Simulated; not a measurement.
CdBr2:

```
CELL_PARAMETERS angstrom
1.97500 1.14027 6.22333
-1.97500 1.14027 6.22333
0.00000 -2.28053 6.22333
ATOMIC_POSITIONS crystal
Cd 0.00000 0.00000 0.00000
Br 0.75000 0.75000 0.75000
Br 0.25000 0.25000 0.25000
```

```yaml
Program: an electronic-structure code
Task: relaxation of cell and atoms
Functional: PBE
Dispersion: D3(BJ)
Potentials_or_basis: built-in PAW
Cutoff: "420 eV (not typed: the program's choice for these potentials)"
k_mesh: 8 × 8 × 8
Occupations: fermi-dirac, width 0.05 eV
Spin: no spin polarisation
```

At the start: volume 28.03 Å³/atom.

Question: Where does the relaxation end?

Answer: It ends after 5 steps and the volume is 29.11 Å³/atom (+3.8 %); space group R-3m (No. 166, to 0.05 Å).

Step by step:
| step | energy change (eV) | largest force (eV/Å) | volume (Å³) |
| --- | --- | --- | --- |
| 1 | 0.0000 | 0.2332 | 84.09 |
| 2 | -0.0087 | 0.2047 | 86.75 |
| 3 | -0.0153 | 0.0130 | 87.94 |
| 4 | -0.0158 | 0.0008 | 87.32 |
| 5 | -0.0163 | 0.0008 | 87.32 |

Final structure:
```yaml
crystal:
  lattice:
    - [2.00038, 1.15492, 6.29935]
    - [-2.00038, 1.15492, 6.29935]
    - [0.00000, -2.30983, 6.29935]
  atoms:
    - { symbol: Cd, position: [0.00000, 0.00000, 0.00000] }
    - { symbol: Br, position: [0.74998, 0.74998, 0.74998] }
    - { symbol: Br, position: [0.25002, 0.25002, 0.25002] }
```

Caveat: the plane-wave basis is chosen anew once the cell has moved, so the energies of steps on either side of that aren't comparable.

Timing: the PBE+D3(BJ) cell relaxation behind this (3 atoms in its input) took 19 s of wall time on 2 threads of Arm Neoverse V1, with a peak memory of 0.41 GiB. Launch command: `dft run input.yaml --threads 2 --pin off --max-ram 5632MiB --backend cpu --events-out ev --progress --plain --runs-dir out`. The host was shared, so the time is rough. The program was a development build.
